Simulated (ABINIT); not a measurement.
# GeS (Cmcm) in ABINIT: band structure with TB-mBJ

Aim: the band structure of GeS with TB-mBJ.

Program: ABINIT 10.8.3 (patched build). These are calculated values, not measurements. Logs are shortened: lines on timing, memory, paths and dates and some standing lists are left out, and cuts for length are marked. The log counts tension as positive stress, the text compression.

**1. The structure**

The structure is orthorhombic, space group Cmcm (No. 63). The conventional cell has a = 3.868 Å, b = 11.058 Å, c = 3.862 Å, α = 90.00°, β = 90.00°, γ = 90.00°. Ge (site symmetry m2m) has 1 S at 2.35 Å as nearest neighbours. S (site symmetry m2m) has 1 Ge at 2.35 Å as nearest neighbours.

Measurements of this composition are mostly on another form, of space group No. 62.

**2. Band structure, TB-mBJ**

run.abi reads:

```
ndtset 2

pp_dirpath "./"
pseudos "Ge.LDA_PW-JTH.xml, S.LDA_PW-JTH.xml"

acell 3*1.0 Angstrom
rprim
     1.9341189539    -5.5289978241     0.0000000000
     1.9341189539     5.5289978241     0.0000000000
     0.0000000000     0.0000000000     3.8617507100
ntypat 2
znucl 32 16
natom 4
typat 1 1 2 2
xcart
     3.6549551153     7.5582910315     1.8244128009
     3.6549551153    -7.5582910315     5.4732384026
     3.6549551153     3.1156120236     1.8244128009
     3.6549551153    -3.1156120236     5.4732384026
chkprim 0
chksymtnons 0
tolsym 1.0e-6

ecut 26.0
pawecutdg 48.0

ixc -208012
usekden 1
pawxcdev 0

occopt 3
tsmear 0.05 eV

nstep 100
diemix 0.3
optforces 0
optstress 0

iomode 3
prtwf 0
prteig 0
prtebands 0
enunit 1
prtden1 1
prtkden1 1
prtvha1 1
prtvclmb1 1
prtpot1 1

kptopt1 1
ngkpt1 5 5 5
nshiftk1 1
shiftk1 0.0 0.0 0.0
nband1 24
tolvrs1 1.0e-7

iscf2 -2
getden2 1
getkden2 1
nband2 30
nbdbuf2 4
tolwfr2 1.0e-11
kptopt2 -11
ndivsm2 5
prteig2 1
prtvol2 -3
kptbounds2
     0.0000000000     0.0000000000     0.0000000000
     0.2805923988     0.2805923988     0.0000000000
     0.0000000000     0.5000000000     0.0000000000
     0.0000000000     0.5000000000     0.5000000000
     0.2805923988     0.2805923988     0.5000000000
     0.0000000000     0.0000000000     0.5000000000
     0.0000000000     0.0000000000     0.0000000000
    -0.5000000000     0.5000000000     0.0000000000
    -0.2805923988     0.7194076012     0.0000000000
    -0.2805923988     0.7194076012     0.5000000000
    -0.5000000000     0.5000000000     0.5000000000
    -0.5000000000     0.5000000000     0.0000000000
```

Potentials or basis: JTH PAW LDA v2.0.

Command:

```
> mpirun --bind-to none -np 4 abinit run.abi > log 2>&1
```

run.abo:

```text
.Version 10.8.3 of ABINIT
 DATASET    1 : space group Cm c m (# 63); Bravais oC (1-face-center ortho.)
================================================================================
 Values of the parameters that define the memory need for DATASET  1.
     intxc =       0    ionmov =       0      iscf =       7    lmnmax =      18
     lnmax =       6     mgfft =      54  mpssoang =       3    mqgrid =    3001
     natom =       4  nloc_mem =       2    nspden =       1   nspinor =       1
    nsppol =       1      nsym =       8    n1xccc =       1    ntypat =       2
    occopt =       3   xclevel =       2
       mpw =        3552          nfft =      104976          nkpt =          27
Pmy_natom=         1
 PAW method is used; the additional fine FFT grid is defined by:
   mgfftf=        72    nfftf =    248832
================================================================================
================================================================================

 DATASET    2 : space group Cm c m (# 63); Bravais oC (1-face-center ortho.)
================================================================================
 Values of the parameters that define the memory need for DATASET  2.
     intxc =       0    ionmov =       0      iscf =      -2    lmnmax =      18
     lnmax =       6     mgfft =      54  mpssoang =       3    mqgrid =    3001
     natom =       4  nloc_mem =       2    nspden =       1   nspinor =       1
    nsppol =       1      nsym =       8    n1xccc =       1    ntypat =       2
    occopt =       3   xclevel =       2
       mpw =        3558          nfft =      104976          nkpt =         130
Pmy_natom=         1
 PAW method is used; the additional fine FFT grid is defined by:
   mgfftf=        72    nfftf =    248832
================================================================================
================================================================================

--------------------------------------------------------------------------------
------------- Echo of variables that govern the present computation ------------
--------------------------------------------------------------------------------
 -outvars: echo values of preprocessed input variables --------
            acell      1.8897261259E+00  1.8897261259E+00  1.8897261259E+00 Bohr
              amu      7.26100000E+01  3.20660000E+01
          chkprim           0
      chksymtnons           0
           diemix      3.00000000E-01
             ecut      2.60000000E+01 Hartree
           enunit           1
           getden1          0
           getden2          1
          getkden1          0
          getkden2          1
             iscf1          7
             iscf2         -2
              ixc     -208012
           jdtset        1    2
           kptopt1          1
           kptopt2        -11
         kptrlatt        5    0    0      0    5    0      0    0    5
          kptrlen1     3.64882560E+01
          kptrlen2     3.00000000E+01
            natom           4
            nband1         24
            nband2         30
           nbdbuf1          0
           nbdbuf2          4
           ndtset           2
           ndivsm1          0
           ndivsm2          5
            ngfft          54      54      36
          ngfftdg          72      72      48
             nkpt1         27
             nkpt2        130
            nstep         100
             nsym           8
           ntypat           2
           occopt           3
        optforces           0
        optstress           0
        pawecutdg      4.80000000E+01 Hartree
         pawxcdev           0
        prtebands           0
           prteig1          0
           prteig2          1
          prtkden           1
           prtpot1          1
           prtpot2          0
         prtvclmb1          1
         prtvclmb2          0
           prtvha1          1
           prtvha2          0
           prtvol1          0
           prtvol2         -3
            prtwf           0
            rprim      1.9341189539E+00 -5.5289978241E+00  0.0000000000E+00
                       1.9341189539E+00  5.5289978241E+00  0.0000000000E+00
[... 1566 lines left out ...]
  6.77E-12  4.63E-12  3.98E-11  3.39E-12  1.88E-09  1.51E-08
 -6.9121E-01 -6.9103E-01 -6.9073E-01 -6.9060E-01 -6.8898E-01 -6.8844E-01
 -6.8798E-01 -6.8781E-01 -6.8776E-01 -6.8761E-01 -2.9229E-01 -2.2950E-01
 -3.5320E-02  5.9684E-02  9.2430E-02  1.0197E-01  1.4633E-01  1.5370E-01
  1.6729E-01  2.2212E-01  2.7809E-01  3.9004E-01  4.0959E-01  4.3085E-01
  4.4881E-01  4.8983E-01  4.9590E-01  5.0345E-01  5.2367E-01  5.4902E-01

Result for kinetic energy density :

--------------------------------------------------------------------------------
 Total kinetic energy density [Ha/Bohr^3]
)     Maximum=    5.3976E-01  at reduced coord.    0.8056    0.1389    0.7500
)     Minimum=    2.2849E-03  at reduced coord.    0.5278    0.4583    0.2500
   Integrated=    2.1434E+01
--------------------------------------------------------------------------------

--- !ResultsGS
iteration_state: {dtset: 2, }
comment   : Summary of ground state results
lattice_vectors:
- [  3.6549551, -10.4482916,   0.0000000, ]
- [  3.6549551,  10.4482916,   0.0000000, ]
- [  0.0000000,   0.0000000,   7.2976512, ]
lattice_lengths: [  11.06912,   11.06912,    7.29765, ]
lattice_angles: [ 90.000,  90.000, 141.439, ] # degrees, (23, 13, 12)
lattice_volume:   5.5736595E+02
convergence: {deltae:  0.000E+00, res2:  0.000E+00, residm:  9.998E-12, diffor:  0.000E+00, }
etotal    :  -1.74001974E+02
entropy   :   0.00000000E+00
fermie    :   2.66967666E-01
cartesian_stress_tensor: null
pressure_GPa: null
xred      :
- [  1.3830E-01,   8.6170E-01,   2.5000E-01, Ge]
- [  8.6170E-01,   1.3830E-01,   7.5000E-01, Ge]
- [  3.5090E-01,   6.4910E-01,   2.5000E-01,  S]
- [  6.4910E-01,   3.5090E-01,   7.5000E-01,  S]
cartesian_forces: null
force_length_stats: {min: null, max: null, mean: null, }
...

 Integrated electronic density in atomic spheres:
 ------------------------------------------------
 Atom  Sphere_radius  Integrated_density
    1        2.30477         12.02080195
    2        2.30477         12.02080195
    3        1.90380          3.57067899
    4        1.90380          3.57067899

================================================================================

 ----iterations are completed or convergence reached----

 Mean square residual over all n,k,spin=   55.725E-13; max=  99.981E-13
 reduced coordinates (array xred) for    4 atoms
       0.138300149905      0.861699849412      0.249999999662
       0.861699849412      0.138300149905      0.749999999662
       0.350903279761      0.649096719556      0.249999999662
       0.649096719556      0.350903279761      0.749999999662

 cartesian coordinates (angstrom) at end:
    1      1.93411895257798     3.99967536452890     0.96543767619560
    2      1.93411895257798    -3.99967536452890     2.89631303119560
    3      1.93411895257798     1.64871087978599     0.96543767619560
    4      1.93411895257798    -1.64871087978599     2.89631303119560
 length scales=  1.889726125908  1.889726125908  1.889726125908 bohr
              =  1.000000000000  1.000000000000  1.000000000000 angstroms
 Eigenvalues (   eV  ) for nkpt= 130  k points:
 kpt#   1, nband= 30, wtk=  1.00000, kpt=  0.0000  0.0000  0.0000 (reduced coord)
 -18.80806  -18.80456  -18.79544  -18.79262  -18.74718  -18.73488  -18.72276  -18.71886
 -18.71291  -18.70817   -8.15649   -5.86346   -0.30323    0.99867    2.11555    2.53609
   2.75129    4.16376    4.58377    6.06655   10.55026   11.40529   11.90642   12.04889
  12.06955   12.84862   13.05255   13.68136   13.69246   15.23165
 kpt#   2, nband= 30, wtk=  1.00000, kpt=  0.0187  0.0187  0.0000 (reduced coord)
 -18.80808  -18.80462  -18.79537  -18.79256  -18.74709  -18.73489  -18.72273  -18.71885
 -18.71296  -18.70820   -8.14671   -5.86267   -0.33643    1.00413    2.02977    2.54774
   2.78087    4.24973    4.59041    6.06162   10.59203   11.24822   11.79929   12.04061
  12.18119   12.75855   13.02166   13.69531   13.69971   15.32833
 kpt#   3, nband= 30, wtk=  1.00000, kpt=  0.0374  0.0374  0.0000 (reduced coord)
 -18.80818  -18.80481  -18.79514  -18.79238  -18.74683  -18.73492  -18.72263  -18.71884
 -18.71311  -18.70826   -8.11755   -5.86070   -0.43019    1.01549    1.81386    2.58258
   2.86507    4.47110    4.60991    6.04689   10.71358   10.92229   11.52090   12.01099
  12.36761   12.50838   12.94197   13.71573   13.75051   15.23933
 kpt#   4, nband= 30, wtk=  1.00000, kpt=  0.0561  0.0561  0.0000 (reduced coord)
 -18.80831  -18.80510  -18.79481  -18.79214  -18.74640  -18.73499  -18.72246  -18.71879
[... 619 lines left out ...]
 -18.80888  -18.80409  -18.79555  -18.79206  -18.74790  -18.73342  -18.72079  -18.71630
 -18.71484  -18.71087   -7.91954   -6.23262   -1.05954    1.44604    2.55776    2.84781
   3.66722    4.57476    4.68827    6.03147    7.60970   10.74580   10.75767   11.35401
  12.44681   13.06272   13.36362   13.68914   14.18919   15.41274
 kpt# 129, nband= 30, wtk=  1.00000, kpt= -0.5000  0.5000  0.0357 (reduced coord)
 -18.80879  -18.80391  -18.79576  -18.79220  -18.74813  -18.73334  -18.72089  -18.71627
 -18.71481  -18.71077   -7.94508   -6.24187   -0.98645    1.57865    2.52582    2.79349
   3.83030    4.38276    4.55795    6.04116    7.57780   10.65019   11.02804   11.62146
  12.28884   13.26558   13.46004   13.68788   14.23390   15.06788
 kpt# 130, nband= 30, wtk=  1.00000, kpt= -0.5000  0.5000  0.0000 (reduced coord)
 -18.80877  -18.80385  -18.79583  -18.79225  -18.74821  -18.73331  -18.72093  -18.71626
 -18.71480  -18.71075   -7.95365   -6.24509   -0.96110    1.62409    2.51514    2.77484
   3.98183    4.18252    4.55213    6.04426    7.56717   10.61341   11.14545   11.72411
  12.21265   13.32907   13.49407   13.69965   14.24974   14.93946

== END DATASET(S) ==============================================================
================================================================================

 -outvars: echo values of variables after computation  --------
            acell      1.8897261259E+00  1.8897261259E+00  1.8897261259E+00 Bohr
           etotal1    -1.7400197369E+02
            fcart1     9.9999999999E+99  9.9999999999E+99  9.9999999999E+99
                       9.9999999999E+99  9.9999999999E+99  9.9999999999E+99
                       9.9999999999E+99  9.9999999999E+99  9.9999999999E+99
                       9.9999999999E+99  9.9999999999E+99  9.9999999999E+99
            rprim      1.9341189539E+00 -5.5289978241E+00  0.0000000000E+00
                       1.9341189539E+00  5.5289978241E+00  0.0000000000E+00
                       0.0000000000E+00  0.0000000000E+00  3.8617507100E+00
           strten1     9.9999999999E+99  9.9999999999E+99  9.9999999999E+99
                       9.9999999999E+99  9.9999999999E+99  9.9999999999E+99
           xangst      1.9341189526E+00  3.9996753645E+00  9.6543767620E-01
                       1.9341189526E+00 -3.9996753645E+00  2.8963130312E+00
                       1.9341189526E+00  1.6487108798E+00  9.6543767620E-01
                       1.9341189526E+00 -1.6487108798E+00  2.8963130312E+00
             xred      1.3830014990E-01  8.6169984941E-01  2.4999999966E-01
                       8.6169984941E-01  1.3830014990E-01  7.4999999966E-01
                       3.5090327976E-01  6.4909671956E-01  2.4999999966E-01
                       6.4909671956E-01  3.5090327976E-01  7.4999999966E-01
 Calculation completed.
```

It took 9.3 min on 4 MPI ranks of Intel Xeon Platinum 8488C (Sapphire Rapids), shared host; peak memory 0.96 GiB.

What came out:

```
Band gap on the k mesh                                : 1.12 eV, indirect (least direct gap 1.56 eV)
Band gap along the path                               : 0.75 eV, indirect (least direct gap 1.35 eV)
Valence electrons inside the program's atomic spheres : Ge 12.02; S 3.57
```

Levels at the corners of the path, in eV from the valence-band top:
```csv
point,band 18,band 19,band 20,band 21,band 22,band 23
Γ,-2.65,-2.23,-0.75,3.73,4.59,5.09
X,-2.38,-1.13,-0.16,1.37,1.45,2.28
S,-2.41,-0.83,-0.44,1.59,1.78,2.01
R,-4.31,-2.33,-2.33,3.40,3.40,5.52
A,-3.92,-2.34,-2.34,3.52,3.52,5.27
Z,-2.48,-0.58,-0.58,1.53,1.53,1.69
Γ,-2.65,-2.23,-0.75,3.73,4.59,5.09
Y,-2.64,-2.27,-0.77,0.75,3.80,4.33
X1,-2.38,-1.13,-0.16,1.37,1.45,2.28
A1,-3.92,-2.34,-2.34,3.52,3.52,5.27
T,-2.57,-0.77,-0.77,2.11,2.11,2.26
Y,-2.64,-2.27,-0.77,0.75,3.80,4.33
```

Caveat: the constant c of TB-mBJ comes from the pseudo density here, which moves gaps by up to 0.3 eV between sets of potentials; the PAW data sets were made with another functional, which shifts forces and pressure a little; the mesh misses the band edges, which the band path finds closer together.
